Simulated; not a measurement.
A run of the program:

File input.yaml:

```yaml
crystal:
  lattice:
    - [0.0, 3.189, 3.189]
    - [3.189, 0.0, 3.189]
    - [3.189, 3.189, 0.0]
  atoms:
    - { symbol: Ge, position: [0.0, 0.0, 0.0] }
    - { symbol: Mg, position: [0.75, 0.75, 0.75] }
    - { symbol: Mg, position: [0.25, 0.25, 0.25] }
kpoints:
  mp_grid: { grid: [7, 7, 7] }
scf:
  occupations: { method: fermi_dirac, width: 0.05 }
hamiltonian:
  xc: pbesol
  pseudopotentials: { kind: all_electron, lapw: { basis_error: 0.002 } }
output:
  forces: true
  stress: true
relax:
  f_tol: 0.005
  max_steps: 60
  cell: { p_target: 5 }
```

Potentials or basis: all-electron LAPW, scalar-relativistic.

Command:

```console
$ dft run input.yaml --threads 2 --pin off --max-ram 8192MiB --backend cpu --events-out ev --progress --plain --runs-dir out
```

Hardware: 2 threads of Arm Neoverse V2 (shared host).

**Question.** Estimate the wall time of this run.

**Answer.** Wall time 9 s on 2 threads of Arm Neoverse V2, on a shared host, peak memory 0.28 GiB. Counts: scf iterations 24, plane waves 411, k points 20, bands 26, ion steps 5.
